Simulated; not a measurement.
## Ideal shear of a crystal plane in TiSi

Level of theory: DFT PBEsol, scalar-relativistic, plane waves, PAW. Cutoff 420 eV, Γ-centred 9×11×3 k-points, Gaussian smearing of 0.15 eV. No spin polarisation. Energies are free energies at this smearing, counted from the undisturbed cell; pressure is positive in compression.

The starting cell (relaxed at this level; it needn't be the usual structure):

```yaml
crystal:
  lattice:
    - [0.00000, 0.00000, -4.14290]
    - [-3.60079, 0.00000, 0.00000]
    - [0.00000, 15.15713, 0.00000]
  atoms:
    - { symbol: Ti, position: [0.94925, 0.00000, 0.18750] }
    - { symbol: Ti, position: [0.94925, 0.00000, 0.68750] }
    - { symbol: Ti, position: [0.44925, 0.50000, 0.18750] }
    - { symbol: Ti, position: [0.44925, 0.50000, 0.68750] }
    - { symbol: Ti, position: [0.44925, 0.50000, 0.93750] }
    - { symbol: Ti, position: [0.44925, 0.50000, 0.43750] }
    - { symbol: Ti, position: [0.94925, 0.00000, 0.93750] }
    - { symbol: Ti, position: [0.94925, 0.00000, 0.43750] }
    - { symbol: Si, position: [0.44925, 0.00000, 0.31250] }
    - { symbol: Si, position: [0.44925, 0.00000, 0.81250] }
    - { symbol: Si, position: [0.44925, 0.00000, 0.06250] }
    - { symbol: Si, position: [0.44925, 0.00000, 0.56250] }
    - { symbol: Si, position: [0.94925, 0.50000, 0.06250] }
    - { symbol: Si, position: [0.94925, 0.50000, 0.56250] }
    - { symbol: Si, position: [0.94925, 0.50000, 0.31250] }
    - { symbol: Si, position: [0.94925, 0.50000, 0.81250] }
```

The cut lies on the cell's a–b face, a (0 0 -1) plane (indices in the standard cell, whose axes needn't be the Cartesian ones shown) of area 14.92 Å², between layers 1.89 Å apart. Vector c is tilted by f times 1·a + 0·b (length 4.143 Å) with the atoms' Cartesian places fixed: one unrelaxed fault a cell. The traction is dγ/du, the slope of γ against the slip u in Å. Some rows repeat others by symmetry and weren't run.

```csv
f,γ (mJ/m²),traction (GPa)
0.0000,0,0.0
0.1000,173,10.6
0.2000,1148,39.6
0.3000,3569,75.5
0.4000,6858,72.3
0.5000,8543,0.0
0.6000,6858,-72.3
0.7000,3569,-75.5
0.8000,1148,-39.6
0.9000,173,-10.6
```

**Question.** Read off the first barrier and the stress needed to climb it, and compare with Frenkel's sinusoid.

**Answer.** The first sampled maximum lies at f = 0.500, a slip of 2.07 Å, with γ ≈ 8543 mJ/m², which stands in for the unstable fault energy γ_us, and the steepest sampled slope before it is 75.5 GPa. A sinusoid γ = γ_us sin²(πu/λ) with its maximum there has λ = 4.14 Å and a largest slope πγ_us/λ = 64.8 GPa (1 mJ/m² per Å = 0.01 GPa).

**Question.** Is there a metastable fault on this line?

**Answer.** Apart from points where γ returns to about zero, no local minimum shows among the samples, so at this sampling the line offers no fault for a dislocation to split on; a fault can still lie off the line.

The cut is rigid; relaxing the faces lowers these energies and usually the stresses.

In a metal these slopes depend on the k mesh and the smearing.

Cost: 6 runs of about 6.2 core-minutes in all, on Intel Xeon 6975P-C (Granite Rapids) (shared hosts).